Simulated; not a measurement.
TaP:

```xyz
4
Lattice="-1.6650 1.6650 5.6950 1.6650 -1.6650 5.6950 1.6650 1.6650 -5.6950" Properties=species:S:1:pos:R:3 pbc="T T T"
Ta    0.0000    1.6650    2.8475
Ta    0.0000    0.0000    0.0000
P     1.6650    0.0000    2.8475
P     0.0000    0.0000    5.6950
```

Measurements of this composition are mostly on another form, of space group No. 109.

| Quantity | Value |
| --- | --- |
| Program | unnamed code |
| Task | single point |
| Functional | PBE |
| Potentials or basis | built-in PAW |
| Cutoff | 420 eV (not typed: the program's choice for these potentials) |
| k mesh | 11 × 11 × 11 |
| Occupations | fermi-dirac, width 0.05 eV |
| Spin | no spin polarisation |

On this cell: pressure 18.5 GPa; largest force under 0.003 eV/Å; band gap on the k mesh none (metal or under the smearing width).

The same run follows on a disturbed copy (atoms moved at random, drawn with an rms of 0.05 Å):

```
CELL_PARAMETERS angstrom
-1.66500 1.66500 5.69500
1.66500 -1.66500 5.69500
1.66500 1.66500 -5.69500
ATOMIC_POSITIONS crystal
Ta 0.74136 0.25635 0.50118
Ta 0.99758 0.99024 0.99037
P 0.26342 0.74777 0.51184
P 0.50058 0.49864 0.00019
```

What changes?

The energy (extrapolated to zero smearing) moves by +16.4 meV/atom; pressure 19.1 GPa; largest force 1.617 eV/Å; band gap on the k mesh none (metal or under the smearing width).

Forces on the atoms (eV/Å):
```
Ta  -0.806  1.397 -0.109
Ta   0.638  0.084 -0.121
P    0.666 -1.338  0.123
P   -0.498 -0.143  0.107
```

Stress tensor (GPa, compression positive):
```
 34.61  -0.60  -0.23
 -0.60  34.25  -0.44
 -0.23  -0.44 -11.61
```

Caveats: so large a pressure means that the cell lies far from this level's equilibrium, or that cutoff or potentials fall short (some runs).

Cost: of two timed runs behind this (PBE single point; inputs of 4 atoms), the shorter took 6.8 s of wall time and the longer 66 s, on 2 threads of Arm Neoverse V1. Launch command: `dft run input.yaml --threads 2 --pin off --max-ram 5120MiB --backend cpu --events-out ev --progress --plain --runs-dir out`. The hosts were shared, and the program was a development build.
